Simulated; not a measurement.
# AgCl: a single-point run

Wanted: a converged single-point run for AgCl, and a check of what comes out. The structure is shown as the input types it.

The COD entry's cell or inner coordinates are ideal or old and differ from later refinements, so a difference from it is no clean test against experiment.

Computed with an electronic-structure code (density functional or hybrid calculation with the settings of its input, plane waves (as first typed), unless a step's input says otherwise).

3 further runs of the same task are left out: 3 that didn't finish.

## Step 1: The structure to begin with

The structure is cubic, space group Fm-3m (No. 225). The conventional cell has a = 5.546 Å, b = 5.546 Å, c = 5.546 Å, α = 90.00°, β = 90.00°, γ = 90.00°. Ag (site symmetry m-3m) is surrounded by 6 Cl at 2.77 Å. Cl (site symmetry m-3m) has 6 Ag at 2.77 Å as nearest neighbours.

Structure file:

```cif
data_structure
_symmetry_space_group_name_H-M 'P 1'
_symmetry_Int_Tables_number 1
_cell_length_a 3.9219
_cell_length_b 3.9219
_cell_length_c 3.9219
_cell_angle_alpha 60.000
_cell_angle_beta 60.000
_cell_angle_gamma 60.000
_cell_volume 42.65
loop_
_atom_site_label
_atom_site_type_symbol
_atom_site_fract_x
_atom_site_fract_y
_atom_site_fract_z
_atom_site_occupancy
Ag1 Ag 0.00000 0.00000 0.00000 1
Cl1 Cl 0.50000 0.50000 0.50000 1
```

## Step 2: The run

Input file input.yaml:

```yaml
crystal:
  lattice:
    - [0.0, 2.7731725637, 2.7731725637]
    - [2.7731725637, 0.0, 2.7731725637]
    - [2.7731725637, 2.7731725637, 0.0]
  atoms:
    - { symbol: Ag, position: [0.0, 0.0, 0.0] }
    - { symbol: Cl, position: [0.5, 0.5, 0.5] }
kpoints:
  mp_grid: { grid: [1, 1, 1] }
hamiltonian:
  xc: pbesol
scf:
  occupations: { method: fixed }
  n_extra_bands: 4
output:
  forces: true
  stress: true
  eigenvalues: true
```

Started as:

```
$ dft run input.yaml --threads 4 --pin off --max-ram 3686MiB --backend cpu --events-out ev --progress --plain --runs-dir out
```

Q: Will this input give a usable result? If not, why, and what should change?

The program finished normally. That alone doesn't make the input a sound one.

Look at the input: kpoints.mp_grid.grid is [1, 1, 1]. Band dispersion is ignored when only one k-point is used.

Run again and compare: set kpoints.mp_grid.grid to [6, 6, 6].

Of two timed runs behind this (inputs of 2 atoms), the shorter needed 0.6 s of wall time and the longer 0.81 s, on 4 threads of Arm Neoverse N1. Of these: PBEsol single point, 0.81 s. The hosts were shared with other jobs. The program was a development build.
